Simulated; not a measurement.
**LuTe: levels along high-symmetry lines**

```
CELL_PARAMETERS angstrom
0.00000 3.00691 3.00691
3.00691 0.00000 3.00691
3.00691 3.00691 0.00000
ATOMIC_POSITIONS crystal
Lu 0.00000 0.00000 0.00000
Te 0.50000 0.50000 0.50000
```

Atoms are numbered in the order listed.

Structure from Materials Project entry mp-1254 (possibly hypothetical), not relaxed further.

Spin–orbit coupling is left out, though it moves levels of the heavy atoms by tenths of an eV or more.

These are results of DFT, r2SCAN, all-electron LAPW, scalar-relativistic, not measurements.

Numerical set-up: a Γ-centred 12×12×12 k mesh, Fermi–Dirac smearing of 0.08 eV, basis error target 1 meV/atom, no spin polarisation.

Points in fractions of the reciprocal vectors of this cell: Γ (0, 0, 0), X (0.5, 0, 0.5), U (0.625, 0.25, 0.625), K (0.375, 0.375, 0.75), L (0.5, 0.5, 0.5), W (0.5, 0.25, 0.75). The path joins them by straight lines in the order Γ–X–U–K–Γ–L–W–X; legs that retrace an earlier one aren't tabulated. Energies are in eV from the Fermi level.

Task: Metal or insulator at this level of theory?

Result: No gap opens: metallic or semimetallic.

Task: Tabulate bands 27 to 33, counted from the lowest band of the run, along the path.

Result: 
| k (1/Å) | point | band 27 | band 28 | band 29 | band 30 | band 31 | band 32 | band 33 |
| --- | --- | --- | --- | --- | --- | --- | --- | --- |
| 0.00 | Γ | -2.66 | -2.66 | -2.66 | -0.28 | -0.28 | -0.28 | 0.41 |
| 0.15 |  | -3.33 | -2.84 | -2.84 | -0.42 | 0.04 | 0.04 | 0.45 |
| 0.30 |  | -4.44 | -3.21 | -3.21 | -0.75 | 0.58 | 0.79 | 0.79 |
| 0.45 |  | -5.38 | -3.55 | -3.55 | -1.16 | 0.77 | 1.33 | 1.67 |
| 0.60 |  | -5.99 | -3.80 | -3.80 | -1.54 | 1.01 | 1.48 | 2.44 |
| 0.75 |  | -6.25 | -3.96 | -3.96 | -1.84 | 1.19 | 1.23 | 2.88 |
| 0.90 |  | -6.24 | -4.04 | -4.04 | -2.03 | 0.57 | 1.40 | 3.00 |
| 1.04 | X | -6.18 | -4.06 | -4.06 | -2.10 | 0.28 | 1.47 | 3.01 |
| 1.10 |  | -6.18 | -4.14 | -4.07 | -2.04 | 0.32 | 1.50 | 3.00 |
| 1.15 |  | -6.16 | -4.34 | -4.11 | -1.88 | 0.46 | 1.59 | 2.96 |
| 1.20 |  | -6.13 | -4.62 | -4.16 | -1.68 | 0.67 | 1.74 | 2.89 |
| 1.26 |  | -6.09 | -4.93 | -4.23 | -1.45 | 0.94 | 1.93 | 2.80 |
| 1.31 |  | -6.03 | -5.25 | -4.31 | -1.21 | 1.22 | 2.18 | 2.69 |
| 1.36 |  | -5.97 | -5.55 | -4.39 | -0.95 | 1.48 | 2.46 | 2.56 |
| 1.41 | U | -5.89 | -5.83 | -4.47 | -0.67 | 1.70 | 2.42 | 2.72 |
| 1.51 |  | -6.01 | -5.76 | -4.57 | -0.42 | 1.69 | 2.18 | 2.78 |
| 1.60 |  | -6.13 | -5.62 | -4.76 | -0.02 | 1.49 | 1.89 | 2.88 |
| 1.69 |  | -6.19 | -5.48 | -4.93 | 0.44 | 1.09 | 1.77 | 2.94 |
| 1.78 |  | -6.19 | -5.48 | -4.93 | 0.44 | 1.09 | 1.77 | 2.94 |
| 1.87 |  | -6.13 | -5.62 | -4.76 | -0.02 | 1.49 | 1.89 | 2.88 |
| 1.96 |  | -6.01 | -5.76 | -4.57 | -0.42 | 1.69 | 2.18 | 2.78 |
| 2.05 | K | -5.89 | -5.83 | -4.47 | -0.67 | 1.70 | 2.42 | 2.72 |
| 2.21 |  | -6.43 | -5.57 | -4.65 | 0.29 | 1.90 | 1.97 | 2.36 |
| 2.37 |  | -6.53 | -5.15 | -4.68 | 1.27 | 1.34 | 1.85 | 1.95 |
| 2.53 |  | -6.22 | -4.63 | -4.51 | 0.80 | 1.27 | 1.33 | 2.06 |
| 2.69 |  | -5.49 | -4.14 | -4.03 | 0.35 | 0.72 | 1.02 | 1.30 |
| 2.85 |  | -4.46 | -3.59 | -3.41 | 0.00 | 0.24 | 0.50 | 0.82 |
| 3.00 |  | -3.31 | -2.98 | -2.88 | -0.21 | -0.13 | -0.01 | 0.57 |
| 3.16 | Γ | -2.66 | -2.66 | -2.66 | -0.28 | -0.28 | -0.28 | 0.41 |
| 3.29 |  | -3.11 | -2.86 | -2.86 | -0.18 | -0.18 | -0.16 | 0.67 |
| 3.42 |  | -4.04 | -3.30 | -3.30 | -0.02 | 0.06 | 0.06 | 1.35 |
| 3.55 |  | -5.03 | -3.77 | -3.77 | 0.11 | 0.41 | 0.41 | 2.25 |
| 3.68 |  | -5.92 | -4.19 | -4.19 | 0.31 | 0.86 | 0.86 | 3.21 |
| 3.81 |  | -6.52 | -4.50 | -4.50 | 0.64 | 1.37 | 1.37 | 3.45 |
| 3.94 |  | -6.69 | -4.70 | -4.70 | 1.10 | 1.86 | 1.86 | 2.60 |
| 4.07 | L | -6.71 | -4.77 | -4.77 | 1.55 | 2.01 | 2.10 | 2.10 |
| 4.17 |  | -6.71 | -4.82 | -4.76 | 1.45 | 1.87 | 2.11 | 2.30 |
| 4.28 |  | -6.71 | -4.95 | -4.74 | 1.30 | 1.50 | 2.18 | 2.73 |
| 4.38 |  | -6.70 | -5.11 | -4.73 | 1.08 | 1.17 | 2.27 | 3.18 |
| 4.49 |  | -6.59 | -5.29 | -4.78 | 0.74 | 1.06 | 2.25 | 3.09 |
| 4.59 |  | -6.29 | -5.43 | -4.91 | 0.58 | 0.98 | 1.89 | 2.95 |
| 4.70 |  | -5.90 | -5.52 | -5.16 | 0.64 | 0.93 | 1.37 | 2.99 |
| 4.81 | W | -5.55 | -5.55 | -5.45 | 0.92 | 0.92 | 0.93 | 3.02 |
| 4.88 |  | -5.73 | -5.39 | -5.35 | 0.36 | 0.92 | 1.45 | 3.02 |
| 4.96 |  | -5.87 | -5.24 | -5.13 | -0.20 | 0.89 | 1.93 | 2.91 |
| 5.03 |  | -5.98 | -4.99 | -4.87 | -0.74 | 0.83 | 2.34 | 2.58 |
| 5.10 |  | -6.07 | -4.69 | -4.61 | -1.24 | 0.72 | 2.14 | 2.65 |
| 5.18 |  | -6.13 | -4.39 | -4.35 | -1.67 | 0.56 | 1.75 | 2.85 |
| 5.25 |  | -6.17 | -4.15 | -4.15 | -1.98 | 0.37 | 1.53 | 2.97 |
| 5.33 | X | -6.18 | -4.06 | -4.06 | -2.10 | 0.28 | 1.47 | 3.01 |

Timing: the run behind this (2 atoms in its input) took 51 s of wall time on one thread of Arm Neoverse V1. The command was `dft run input.yaml --threads 1 --pin off --max-ram 2048MiB --backend cpu --events-out ev --progress --plain --runs-dir out`. The host was shared, and the program was a development build.
